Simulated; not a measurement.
AlGaN$_{2}$ under pressure: fit and missing row

AlGaN$_{2}$, P-4m2, a = 3.168 Å, c = 4.463 Å. The structure is a Materials Project entry; whether it is the stable form wasn't checked. The program: PBE, PAW, 420 eV, Γ-centred 8×8×6 mesh on 4 atoms, Gaussian smearing 0.02 eV; no spin polarisation. Cell and atoms are relaxed at each pressure, and no other structure is tried, so the rows at high pressure may lie past a change of phase.

```tsv
V (Å³/atom)	P (GPa)
9.561	40.02
10.229	20.00
10.658	10.06
10.912	5.03
11.078	2.05
11.200	0.00
?	-2.03
```

Task: Take V0 = 11.200 Å³/atom, fit the third-order Birch–Murnaghan form to the other rows, and predict the missing volume.

Result: With the Eulerian strain f = ½[(V0/V)^(2/3) − 1] and y = P/[3f(1 + 2f)^(5/2)], the form is the line y = B0 + 1.5 B0 (B0′ − 4) f. Rows (f, y): 0.05562, 184.2; 0.03116, 183.9; 0.01681, 183.7; 0.00876, 183.3; 0.00366, 183.3. Means f = 0.02320, y = 183.68; Σ(Δf)² = 0.001746, ΣΔfΔy = 0.03139; the slope is their ratio. y = 183.3 + 17.99 f GPa, so B0 = 183.3 GPa and B0′ = 4 + 2 × (17.99)/(3 × 183.3) = 4.07. P = -2.03 GPa is met at f = -0.00376 (y = 183.23), so V = V0 (1 + 2f)^(−3/2) = 11.328 Å³/atom. The run gave 11.329 Å³/atom, so the fit is 0.001 Å³/atom too low, a small miss on the scale of the series.

The compression curve is that of a stiff solid whose energy is almost quadratic in Eulerian strain: y barely changes over the whole range, so B0′ comes out at 4.07, close to the value of 4 at which the third-order term vanishes. The stiffness fits a network of short, strongly polar covalent Al–N and Ga–N bonds. Compact N 2p orbitals give good overlap, and shortening the bonds quickly raises the Pauli repulsion.

The predicted volume at -2.03 GPa is a good check on B0, but hardly one on B0′. At so small an expansion the cubic term shifts the volume by less than the last printed digit, and the miss of 0.001 Å³/atom is itself one unit in that digit. The curvature is therefore fixed mainly by the most compressed rows, since near V0 the rounding of the volumes blurs y by about as much as it varies across the series. The agreement supports smooth elastic behaviour close to equilibrium, not the fit's reliability under large tension.

Run times: 13 of the runs behind this (inputs of 4 atoms) took 10 to 32 s of wall time each (median 16 s), on one thread of Arm Neoverse V1 or Arm Neoverse V2. Of these: PBE cell relaxation, 29 s. Launch command: `dft run input.yaml --threads 1 --pin off --max-ram 2560MiB --backend cpu --events-out ev --progress --plain --runs-dir out`. The hosts were shared, and the program was a development build.
